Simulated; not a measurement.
Crystal: EuMg2Sb2.

```xyz
5
Lattice="4.6950 0.0000 0.0000 -2.3475 4.0660 0.0000 0.0000 0.0000 7.7240" Properties=species:S:1:pos:R:3 pbc="T T T"
Eu    0.0000    0.0000    0.0000
Sb    0.0000    2.7107    1.9534
Sb    2.3475    1.3553    5.7706
Mg    2.3475    1.3553    2.8517
Mg    0.0000    2.7107    4.8723
```

| Quantity | Value |
| --- | --- |
| Program | unnamed code |
| Task | single point |
| Functional | PBEsol |
| Potentials or basis | built-in PAW |
| Cutoff | 420 eV (not typed: the program's choice for these potentials) |
| k mesh | 7 × 7 × 4 |
| Occupations | fermi-dirac, width 0.05 eV |
| Spin | collinear spin, ferromagnetic start |
| Starting moments | [7.0, 0.0, 0.0, 0.0, 0.0] μB |

On this cell: pressure -1.3 GPa; largest force 0.191 eV/Å; net moment 7.00 μB per cell; site moments Eu +6.85; Sb -0.02; Mg -0.00 μB; band gap on the k mesh none (metal or under the smearing width).

The same run follows on a disturbed copy (atoms moved at random, drawn with an rms of 0.05 Å):

```
Eu Sb Mg
1.0
     4.69500    0.00000    0.00000
    -2.34750    4.06599    0.00000
     0.00000    0.00000    7.72400
Eu Sb Mg
1 2 2
Direct
  0.00209 0.98828 0.00635
  0.32604 0.66649 0.25325
  0.65013 0.32276 0.75139
  0.66092 0.32918 0.36910
  0.34146 0.67465 0.63109
```

Task: What does the disturbed cell give?

Result: The energy (extrapolated to zero smearing) moves by +5.4 meV/atom; pressure -1.3 GPa; largest force 0.396 eV/Å; net moment 7.00 μB per cell; site moments Eu +6.84; Sb -0.02; Mg -0.00 μB; band gap on the k mesh none (metal or under the smearing width).

Forces in eV/Å, atoms in the order of the input:
```
Eu  -0.189  0.067 -0.164
Sb   0.146 -0.119 -0.104
Sb   0.284  0.259  0.095
Mg  -0.039  0.063  0.098
Mg  -0.203 -0.270  0.075
```

Stress tensor (GPa, compression positive):
```
-1.32 -0.18  0.11
-0.18 -0.75  0.10
 0.11  0.10 -1.84
```

Caveats: spin-orbit coupling is left out, which moves the levels of the heavy elements; a cell with one magnetic atom can't hold antiferromagnetic order, which such compounds often take; without U or exact exchange the f levels are misplaced, which can close gaps and shift moments and volumes; the PAW data sets come from PBE, with cores solved anew for the run's functional, which leaves a small shift of forces and pressure.

Timing: of two timed runs behind this (PBEsol single point; inputs of 5 atoms), the shorter needed 25 s of wall time and the longer 2.4 min, on one thread of Intel Xeon at 2.3 GHz. Launch command: `dft run input.yaml --threads 1 --pin off --max-ram 3584MiB --backend cpu --events-out ev --progress --plain --runs-dir out`. The hosts were shared with other jobs. The program was a development build.
